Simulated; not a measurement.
Method: DFT PBE+D3(BJ), scalar-relativistic, plane waves, PAW.

Structure of TlF:

```xyz
2
Lattice="-2.0235 2.0235 2.8633 2.0235 -2.0235 2.8633 2.0235 2.0235 -2.8633" Properties=species:S:1:pos:R:3 pbc="T T T"
Tl    0.0000    0.0000    0.0000
F     0.0000    0.0000    2.8633
```

Settings: cutoff 420 eV, Γ-centred mesh 10×10×10 on the computed 2-atom cell, Gaussian smearing of 0.02 eV; no spin polarisation.

Levels along Γ–X–P–N–Γ–M–S | S0–Γ | X–R | G–M, in eV from a zero inside the gap, sorted by energy at each point. Points in fractions of the primitive reciprocal vectors: Γ (0.000 0.000 0.000), X (0.000 0.000 0.500), P (0.250 0.250 0.250), N (0.000 0.500 0.000), M (0.500 0.500 -0.500), S (0.375 0.625 -0.375), S0 (-0.375 0.375 0.375), R (-0.250 0.250 0.500), G (0.500 0.500 -0.250).
```
point k (1/Å, with 2π) band 7  band 8  band 9  band 10  band 11  band 12  band 13
    Γ             0.000   -5.73   -3.21   -3.21    -3.21     8.21     8.22     8.22
    -             0.157   -5.74   -3.22   -3.22    -3.08     7.50     7.93     7.94
    -             0.314   -5.73   -3.25   -3.25    -2.76     6.11     7.36     7.36
    -             0.470   -5.64   -3.30   -3.30    -2.43     4.73     6.79     6.79
    -             0.627   -5.42   -3.37   -3.37    -2.32     3.69     6.33     6.34
    -             0.784   -5.06   -3.44   -3.44    -2.58     3.13     6.02     6.02
    -             0.941   -4.57   -3.49   -3.49    -3.13     2.94     5.84     5.84
    X             1.098   -4.15   -3.60   -3.51    -3.51     2.92     5.78     5.79
    -             1.176   -4.14   -3.82   -3.52    -3.26     2.93     5.65     5.72
    -             1.255   -4.12   -4.05   -3.54    -2.96     2.97     5.33     5.53
    -             1.333   -4.24   -4.07   -3.57    -2.66     3.04     4.95     5.28
    -             1.411   -4.38   -4.01   -3.61    -2.38     3.15     4.58     5.00
    -             1.490   -4.49   -3.95   -3.67    -2.14     3.29     4.24     4.75
    -             1.568   -4.55   -3.87   -3.73    -1.99     3.46     3.94     4.58
    P             1.646   -4.58   -3.80   -3.80    -1.93     3.68     3.68     4.52
    -             1.757   -4.71   -3.77   -3.68    -1.90     3.38     3.75     4.80
    -             1.868   -4.97   -3.67   -3.46    -1.79     2.86     3.97     5.25
    -             1.979   -5.23   -3.53   -3.27    -1.63     2.34     4.33     5.64
    -             2.090   -5.45   -3.36   -3.15    -1.45     1.88     4.82     5.92
    -             2.201   -5.61   -3.19   -3.07    -1.29     1.50     5.39     6.07
    -             2.312   -5.71   -3.06   -3.03    -1.19     1.24     5.92     6.14
    N             2.423   -5.74   -3.02   -3.02    -1.15     1.15     6.15     6.16
    -             2.558   -5.75   -3.03   -3.03    -1.37     1.51     6.23     6.24
    -             2.694   -5.76   -3.06   -3.06    -1.80     2.36     6.46     6.46
    -             2.830   -5.78   -3.09   -3.09    -2.25     3.48     6.80     6.81
    -             2.966   -5.78   -3.14   -3.14    -2.64     4.79     7.24     7.25
    -             3.102   -5.76   -3.17   -3.17    -2.94     6.20     7.70     7.70
    -             3.237   -5.74   -3.20   -3.20    -3.14     7.54     8.07     8.07
    Γ             3.373   -5.73   -3.21   -3.21    -3.21     8.21     8.22     8.22
    -             3.530   -5.74   -3.22   -3.22    -3.08     7.50     7.94     7.94
    -             3.687   -5.73   -3.25   -3.25    -2.76     6.10     7.37     7.37
    -             3.844   -5.64   -3.30   -3.30    -2.44     4.72     6.79     6.79
    -             4.000   -5.42   -3.37   -3.37    -2.33     3.69     6.34     6.34
    -             4.157   -5.06   -3.44   -3.44    -2.58     3.12     6.03     6.03
    -             4.314   -4.57   -3.49   -3.49    -3.14     2.94     5.85     5.85
    M             4.471   -4.15   -3.61   -3.51    -3.51     2.91     5.79     5.79
    -             4.526   -4.15   -3.76   -3.50    -3.35     2.92     5.68     5.79
    -             4.582   -4.13   -3.94   -3.49    -3.15     2.94     5.41     5.79
    -             4.637   -4.12   -4.11   -3.46    -2.95     2.97     5.06     5.79
    -             4.693   -4.29   -4.08   -3.43    -2.75     3.02     4.67     5.80
    -             4.748   -4.45   -4.04   -3.40    -2.54     3.09     4.27     5.81
    -             4.804   -4.60   -3.99   -3.35    -2.34     3.17     3.89     5.83
    S             4.859   -4.75   -3.94   -3.31    -2.15     3.27     3.53     5.85
   S0             4.859   -4.75   -3.94   -3.31    -2.15     3.27     3.53     5.85
    -             5.025   -5.12   -3.77   -3.16    -1.69     2.73     3.67     5.96
    -             5.192   -5.41   -3.59   -3.06    -1.58     2.57     4.24     6.20
    -             5.358   -5.61   -3.44   -3.02    -1.87     3.18     5.00     6.58
    -             5.524   -5.72   -3.33   -3.05    -2.34     4.32     5.93     7.08
    -             5.691   -5.75   -3.26   -3.12    -2.78     5.78     6.96     7.62
    -             5.857   -5.74   -3.22   -3.18    -3.09     7.33     7.86     8.05
    Γ             6.023   -5.73   -3.21   -3.21    -3.21     8.21     8.22     8.22
    X             6.023   -4.15   -3.60   -3.51    -3.51     2.92     5.78     5.79
    -             6.101   -4.14   -3.82   -3.51    -3.26     2.93     5.64     5.72
    -             6.180   -4.12   -4.05   -3.53    -2.96     2.97     5.32     5.54
    -             6.258   -4.24   -4.07   -3.56    -2.66     3.04     4.95     5.28
    -             6.336   -4.39   -4.01   -3.61    -2.38     3.15     4.58     5.00
    -             6.415   -4.49   -3.95   -3.66    -2.14     3.29     4.24     4.75
    -             6.493   -4.56   -3.87   -3.73    -1.99     3.46     3.94     4.58
    R             6.571   -4.58   -3.80   -3.80    -1.93     3.68     3.68     4.52
    G             6.571   -4.58   -3.80   -3.80    -1.93     3.68     3.68     4.52
    -             6.650   -4.56   -3.87   -3.73    -1.98     3.46     3.94     4.58
    -             6.728   -4.49   -3.94   -3.66    -2.14     3.28     4.24     4.75
    -             6.807   -4.39   -4.01   -3.61    -2.38     3.14     4.58     5.00
    -             6.885   -4.24   -4.07   -3.57    -2.66     3.04     4.95     5.28
    -             6.964   -4.12   -4.05   -3.53    -2.96     2.97     5.33     5.54
    -             7.042   -4.14   -3.82   -3.51    -3.26     2.92     5.65     5.72
    M             7.121   -4.15   -3.61   -3.51    -3.51     2.91     5.79     5.79
```

Spin-orbit coupling is left out, which matters for the bands of heavy elements. An atom lies near a switch of its D3 coefficient C6 between reference coordination numbers, so the dispersion energy changes steeply there and can make or shift the minimum.

Cost: the PBE+D3(BJ) single point behind this (2 atoms in its input) took 17 s of wall time on one thread (processor not recorded). Command: `dft run input.yaml --threads 1 --pin off --max-ram 2560MiB --backend cpu --events-out ev --progress --plain --runs-dir out`. The program was a development build.
